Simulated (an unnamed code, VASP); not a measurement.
# SrSnP: VASP beside the unnamed code

One calculation is typed for both programs; each brings its own data sets. How far apart do they land? The structure shown comes from an earlier run, which isn't shown and may have moved the atoms alone.

Main program and level: unnamed code; plane waves, with VASP 6.6.1 beside it; PBEsol.

## Step 1: Starting point

Symmetry: P4/nmm, No. 129, tetragonal system. Conventional cell: a = 4.315 Å, b = 4.315 Å, c = 8.889 Å, α = 90.00°, β = 90.00°, γ = 90.00°. Sr has 5 P at 3.01 to 3.05 Å nearest. Nearest to Sn lie 1 P at 2.46 Å. Nearest to P lie 1 Sn at 2.46 Å and 5 Sr at 3.01 to 3.05 Å. Farther neighbours are not listed.

## Step 2: unnamed code: elastic constants, PBEsol

The unnamed code runs on its default PAW (the set named soft_2) files.

Elastic constants are differences of stresses under small strains, so they test the stress and the mesh.

Input file input.yaml:

```yaml
crystal:
  lattice:
    - [4.3154882142, 0.0, 0.0]
    - [0.0, 4.3154882142, 0.0]
    - [0.0, 0.0, 8.8887203138]
  atoms:
    - { symbol: Sr, position: [0.0, 0.5, 0.6677514109] }
    - { symbol: Sr, position: [0.5, 0.0, 0.3322485891] }
    - { symbol: Sn, position: [0.5, 0.0, 0.9476837851] }
    - { symbol: Sn, position: [0.0, 0.5, 0.0523162149] }
    - { symbol: P, position: [0.0, 0.5, 0.3291233494] }
    - { symbol: P, position: [0.5, 0.0, 0.6708766506] }
kpoints:
  mp_grid: { grid: [4, 4, 4] }
hamiltonian:
  xc: pbesol
scf:
  occupations: { method: methfessel_paxton, width: 0.25 }
output:
  forces: true
  stress: true
  eigenvalues: true
elastic:
  mode: relaxed_ion
  stencil: two_point
  amplitude: 0.01
```

Launch:

```console
> dft run input.yaml --threads 8 --pin off --max-ram 16384MiB --backend cpu --events-out ev --progress --plain --runs-dir out
```

Numbers of over 12 decimals in the logs are rounded to 6 here.

What it wrote:

```text
Engine: dft, aarch64-unknown-linux-gnu
Pseudopotentials: kind: paw
Pseudopotential: Sr, paw, valence charge 10, recommended cutoff 420 eV (normal), Sr.paw
Pseudopotential: Sn, paw, valence charge 14, recommended cutoff 420 eV (normal), Sn.paw
Pseudopotential: P, paw, valence charge 5, recommended cutoff 420 eV (normal), P.paw
Functional definition: PBEsol
  exchange = pbesol_x
  correlation = pbesol_c
Crystal: 6 atoms, lattice volume = 165.539 Å³
Basis set: ecut = 420 eV, 3205 PW (Γ), exchange–correlation on 60×60×128 points (8 copies of the dense FFT grid, shifted against one another)
Bands: 35, of which v1, the nominal top of the filled ones, is band 29 counted from 1 (28 counted from 0)
Symmetry: 16 space group operations
Space group: P4/nmm (ITA 129), of the structure as read, at distance tolerance 5.5e-5 Å
k-points: 18 of 64
Non-local potential: Sr, projectors of the file, l = 0: 3, l = 1: 2, l = 2: 2
Non-local potential: Sn, projectors of the file, l = 0: 2, l = 1: 2, l = 2: 2, l = 3: 2
Non-local potential: P, projectors of the file, l = 0: 2, l = 1: 2, l = 2: 2
PAW form: soft (Blöchl's): semilocal exchange-correlation on the pseudo side does not see the compensation charge
PAW frozen core: Sr, regenerated for the run's functional, and the local potential with it (the file was generated under x = pbe(κ = 0.804, μ = 0.219515), c = pbe(β = 0.066725))
PAW frozen core: Sn, regenerated for the run's functional, and the local potential with it (the file was generated under x = pbe(κ = 0.804, μ = 0.219515), c = pbe(β = 0.066725))
PAW frozen core: P, regenerated for the run's functional, and the local potential with it (the file was generated under x = pbe(κ = 0.804, μ = 0.219515), c = pbe(β = 0.066725))
PAW one-centre angular grid: Sr, 110 points (default); XC on 64 Gauss nodes
PAW one-centre angular grid: Sn, 590 points (default); XC on 64 Gauss nodes
PAW one-centre angular grid: P, 110 points (default); XC on 64 Gauss nodes
Initial density: superposition of atomic densities (neutral atoms: chi_scale 0, normalization atom), corrected by the library's trained network
Initial wavefunctions: pseudopotential atomic-orbital guess
Functional: x = pbesol(κ = 0.804, μ = 0.123457), c = pbesol(β = 0.046)
SCF iter   1: F=—  HF=-20368.719690 eV  |F-HF|=—  |Δ(HF+E_count)|=         —  Δρ=3.25e-3  dr2=2.98e-2  ethr=1.77e-3  ⟨swp⟩=11.3  Hψ=3545  notcnv=0
preconditioner: auto → Kerker (q_TF=auto, 2.291 Å⁻¹)  [metal: Δε(μ)=0.157 eV  Ē_g=6.679 eV  σ=0.250 eV  W_gap=0.49  n_scr=38 (ndim 8)  ℏωp=13.5 eV  f_vac=0.000  D(μ)=1.49/eV (n_scr^D=2)]
SCF iter   2: F=—  HF=-20368.712405 eV  |F-HF|=—  |Δ(HF+E_count)|=   7.28e-3  S|Δr|=    0.00e0  Δρ=1.76e-3  dr2=9.35e-3  ethr=5.14e-5  ⟨swp⟩=2.1  Hψ=948  notcnv=0
SCF iter   3: F=—  HF=-20368.710435 eV  |F-HF|=—  |Δ(HF+E_count)|=   1.97e-3  S|Δr|=    0.00e0  Δρ=4.86e-4  dr2=1.10e-3  ethr=1.61e-5  ⟨swp⟩=2.9  Hψ=1056  notcnv=0
SCF iter   4: F=—  HF=-20368.710340 eV  |F-HF|=—  |Δ(HF+E_count)|=   9.52e-5  S|Δr|=    0.00e0  Δρ=2.63e-4  dr2=4.62e-4  ethr=1.90e-6  ⟨swp⟩=2.1  Hψ=1113  notcnv=0
SCF iter   5: F=—  HF=-20368.710261 eV  |F-HF|=—  |Δ(HF+E_count)|=   7.91e-5  S|Δr|=    0.00e0  Δρ=9.35e-5  dr2=9.48e-5  ethr=7.97e-7  ⟨swp⟩=2.4  Hψ=1105  notcnv=0
SCF iter   6: F=—  HF=-20368.710221 eV  |F-HF|=—  |Δ(HF+E_count)|=   3.90e-5  S|Δr|=    0.00e0  Δρ=2.87e-5  dr2=6.27e-6  ethr=1.64e-7  ⟨swp⟩=2.1  Hψ=732  notcnv=0
SCF iter   7: F=—  HF=-20368.710217 eV  |F-HF|=—  |Δ(HF+E_count)|=   4.12e-6  S|Δr|=    0.00e0  Δρ=8.69e-6  dr2=4.92e-7  ethr=1.08e-8  ⟨swp⟩=2.0  Hψ=747  notcnv=0
SCF iter   8: F=—  HF=-20368.710222 eV  |F-HF|=—  |Δ(HF+E_count)|=   4.74e-6  S|Δr|=    0.00e0  Δρ=2.22e-6  dr2=1.53e-8  ethr=8.48e-10  ⟨swp⟩=2.4  Hψ=895  notcnv=0
SCF iter   9: F=—  HF=-20368.710222 eV  |F-HF|=—  |Δ(HF+E_count)|=   1.19e-9  S|Δr|=    0.00e0  Δρ=6.78e-7  dr2=1.26e-9  ethr=2.64e-11  ⟨swp⟩=2.8  Hψ=1169  notcnv=0
SCF iter  10: F=—  HF=-20368.710222 eV  |F-HF|=—  |Δ(HF+E_count)|=  1.16e-10  S|Δr|=    0.00e0  Δρ=2.26e-7  dr2=1.12e-10  ethr=2.18e-12  ⟨swp⟩=2.1  Hψ=1132  notcnv=0
[...]
SCF iter   5: F=—  HF=-20368.707295 eV  |F-HF|=—  |Δ(HF+E_count)|=  3.64e-12  S|Δr|=    0.00e0  Δρ=2.79e-8  dr2=1.79e-12  ethr=3.77e-14 (applied; sched 1.00e-12)  ⟨swp⟩=2.1  Hψ=896  notcnv=0  defer=2
SCF iter   6: F=-20368.707295 eV  HF=-20368.707295 eV  |F-HF|=3.64e-12  |Δ(HF+E_count)|=  1.09e-11  S|Δr|=    0.00e0  Δρ=6.85e-9  dr2=9.93e-14  ethr=1.00e-12  ⟨swp⟩=4.3  Hψ=3613  notcnv=0
SCF 47 converged in 6 iterations: F = -20368.707295 eV  dr2 = 9.93e-14
relax step   4: F+E_penalty+E_count = -20368.70729491 eV  Δ(F+E_penalty+E_count) = -1.044e-9 eV  max|allowed force component| = 2.278e-5 eV/Å  Δτ_max = 0.0000 Å  (6 SCF iters, accepted)
iter 1 solved again at ethr=1.00e-12 eV; its pass at ethr=3.10e-3 eV (dr2=1.15e-10 eV) is discarded
SCF iter   1: F=—  HF=-20368.707317 eV  |F-HF|=—  |Δ(HF+E_count)|=         —  Δρ=3.92e-7  dr2=1.40e-10  ethr=1.00e-12  ⟨swp⟩=4.4  Hψ=4051  notcnv=0
SCF iter   2: F=—  HF=-20368.707295 eV  |F-HF|=—  |Δ(HF+E_count)|=   2.20e-5  S|Δr|=    0.00e0  Δρ=1.81e-7  dr2=3.49e-11  ethr=2.41e-13 (applied; sched 1.00e-12)  ⟨swp⟩=3.7  Hψ=1771  notcnv=0
[...]
SCF 48 converged in 7 iterations: F = -20368.707295 eV  dr2 = 2.52e-14
SCF converged after 10 iterations
Stability not checked: this state was not tested for a lower state beside it, because cold or Methfessel-Paxton smearing, or corrected tetrahedra, fill the levels in a way that the test cannot read (fill_not_monotonic; see scf.lower_state_search)
Free energy (F): -20368.710223 eV
Harris-Foulkes:  -20368.710223 eV  (|F-HF|=3.64e-12)
Internal energy: -20368.705299 eV  (E = F + TS)
E sigma→0 (E₀):  -20368.708992 eV
Entropy (-TS):   -0.004924 eV (-0.821 meV/atom)
Fermi energy:    8.348682 eV
--- Per-component energies (eV) ---
  E_band       = -388.429202
  E_kinetic    = 1006.114368
  E_local      = -3857.906469  (includes V_loc(G=0)·N_el)
  E_nonlocal   = 414.439391
  E_hartree    = 1748.999525
  E_xc         = -1224.490129
  E_vxc        = -639.256115  (∫ρ·V_xc dr)
  E_paw        = -14528.616294  (= ΣΔE_a)
  E_vpaw       = -809.819431  (= ΣTr[D̂ρ^β])
  E_aug_tail   = 0.000002  (compensation charges beyond the density's cutoff)
  E_ewald      = -3928.176259
  E_core_change = 0.930566  (= ΣΔE_core)
  E_smearing   = -0.004924  (= −TS)
  E_closure    = 0.000000  (closes the sum)
  Σ components = -20368.710223   (vs F -20368.710223, Δ=0.00e0)
--- Forces (eV/Å), atoms counted from 1 ---
  atom   1  Sr     0.00000000     0.00000000    -0.00000317
  atom   2  Sr    -0.00000000     0.00000000     0.00000317
  atom   3  Sn     0.00000000     0.00000000    -0.00001331
  atom   4  Sn     0.00000000     0.00000000     0.00001331
  atom   5  P     -0.00000000     0.00000000    -0.00001049
  atom   6  P      0.00000000     0.00000000     0.00001049
  max |Σ_I F_I| component: 3.93e-19 eV/Å
--- Stress (GPa, compression-positive) ---
       -0.007765       0.000000       0.000000
        0.000000      -0.007765      -0.000000
        0.000000      -0.000000       0.006082
  P = ⅓ Tr σ = -0.0031 GPa (-0.031 kbar)
--- Band table (eV; the first three rows and the last of 18) ---
  k-point 0: bands = [... 25 lower, 6.6369, 7.7067, 7.7067, 8.2062, 8.2062, 9.2207, 10.2488, 10.8551, ... 2 higher]
  k-point 1: bands = [... 25 lower, 6.7838, 7.5651, 7.5651, 8.4863, 8.4863, 9.2717, 9.7234, 10.1085, ... 2 higher]
  k-point 2: bands = [... 25 lower, 6.9357, 7.4788, 7.4788, 8.7445, 8.7445, 8.8067, 9.3379, 9.9657, ... 2 higher]
  k-point 17: bands = [... 25 lower, 6.2269, 6.4053, 6.4053, 7.6237, 7.6237, 9.0081, 9.0081, 10.4249, ... 2 higher]
--- Elastic constants: 4 strain directions × 2 members + reference (group order 16) ---
  dense FFT box of the reference and of every strained cell: 30×30×64
  strains applied: 11, 33, 23, 12; error gains: componentwise 1.00 (the most a stress slope's error grows in a printed constant), spectral 1.41 (1 for all six strains in a standard setting)
  reference relaxed by the batch: 5 steps; max|allowed force component| 1.95e-3 eV/Å at the deck's positions, 1.32e-5 at the last accepted step, 1.33e-5 by the solve of record
  largest displacement 5.2e-4 Å; the constants are those of the deck's cell at these positions:
  atoms:
    - { symbol: Sr, position: [0, 0.500000, 0.667693] }
    - { symbol: Sr, position: [0.500000, 0, 0.332307] }
    - { symbol: Sn, position: [0.500000, 0, 0.947689] }
    - { symbol: Sn, position: [0, 0.500000, 0.052311] }
    - { symbol: P, position: [0, 0.500000, 0.329112] }
    - { symbol: P, position: [0.500000, 0, 0.670888] }
  C = ∂σ_k/∂η_j (tension-positive GPa; Voigt order 11 22 33 23 13 12):
        61.356     67.622     10.038     -0.000      0.000     -0.000
        67.622     61.356     10.038     -0.000      0.000     -0.000
        10.111     10.111    119.901      0.000      0.000     -0.000
         0.000     -0.000      0.000     19.331      0.000      0.000
         0.000     -0.000     -0.000      0.000     19.331     -0.000
         0.000     -0.000     -0.000      0.000      0.000     57.109
  reference stress σ⁰ (GPa):      0.008      0.008     -0.006      0.000     -0.000     -0.000
  C* (energy form; C + prestress term) asymmetry max|C*_kj − C*_jk| = 5.919e-2 GPa — a small one proves nothing (zero by symmetry where the batch's group is 432, −43m or m−3m); a large one is finite-difference/SCF noise where every solve meets its electron count
  moduli (Voigt/Reuss/Hill, GPa): K = 46.46/46.46/46.46   G = 29.48/-27.79/0.84   E = 2.52   ν = 0.491
  mechanically stable: NO (min eigenvalue of sym C = -6.27 GPa)
  the stresses are not corrected for the forces that the relaxations left standing (`elastic.f_tol`)
  strain η (Voigt 11):  stress-route row diagonal C_11 = 61.36 GPa, energy-path curvature d²(F+E_count+ΔE)/dδ²/Ω₀ = 61.18 GPa
         δ    σ_11 (GPa)             F (eV)   n_scf  n_hpsi   n_pw
    -1.000e-2      -0.6162      -20368.7071323      10   19285   3228   relax 4 steps, max|allowed force component| 7.82e-6 eV/Å
     1.000e-2       0.6109      -20368.7070247       7   16443   3292   relax 4 steps, max|allowed force component| 5.33e-6 eV/Å
  strain η (Voigt 33):  stress-route row diagonal C_33 = 119.90 GPa, energy-path curvature d²(F+E_count+ΔE)/dδ²/Ω₀ = 119.81 GPa
         δ    σ_33 (GPa)             F (eV)   n_scf  n_hpsi   n_pw
    -1.000e-2      -1.2778      -20368.7037580       9   11725   3240   relax 4 steps, max|allowed force component| 1.74e-5 eV/Å
     1.000e-2       1.1202      -20368.7043612      10   12941   3300   relax 5 steps, max|allowed force component| 2.02e-5 eV/Å
  strain η (Voigt 23):  stress-route row diagonal C_44 = 19.33 GPa, energy-path curvature d²(F+E_count+ΔE)/dδ²/Ω₀ = 19.33 GPa
         δ    σ_23 (GPa)             F (eV)   n_scf  n_hpsi   n_pw
    -1.000e-2      -0.1933      -20368.7092462      10   21493   3262   relax 6 steps, max|allowed force component| 3.78e-5 eV/Å
     1.000e-2       0.1933      -20368.7092462       9   21697   3262   relax 4 steps, max|allowed force component| 6.63e-6 eV/Å
  strain η (Voigt 12):  stress-route row diagonal C_66 = 57.11 GPa, energy-path curvature d²(F+E_count+ΔE)/dδ²/Ω₀ = 57.09 GPa
         δ    σ_12 (GPa)             F (eV)   n_scf  n_hpsi   n_pw
    -1.000e-2      -0.5711      -20368.7072949      10   14461   3256   relax 3 steps, max|allowed force component| 2.33e-5 eV/Å
     1.000e-2       0.5711      -20368.7072949       7   12587   3256   relax 4 steps, max|allowed force component| 2.28e-5 eV/Å
```

Wall time 68 s (8 threads of Arm Neoverse V1, shared host); peak memory 0.74 GiB.

(Part 1 of 2 ends here.)

[Lines on the potential files, build, host, timing and source positions are cut from VASP's logs without a mark.]

[Logs are printed without paths, hosts, clocks, repeated set-up lines and the standing remarks that a program may print on its own settings, such as how far it seeks lower states.]

[Hosts, paths, dates, database ids (printed as entryN), source tags and the programs' standing remarks are cut or masked in the printed files.]

[VASP runs that did not converge can be left out without a line of their own.]
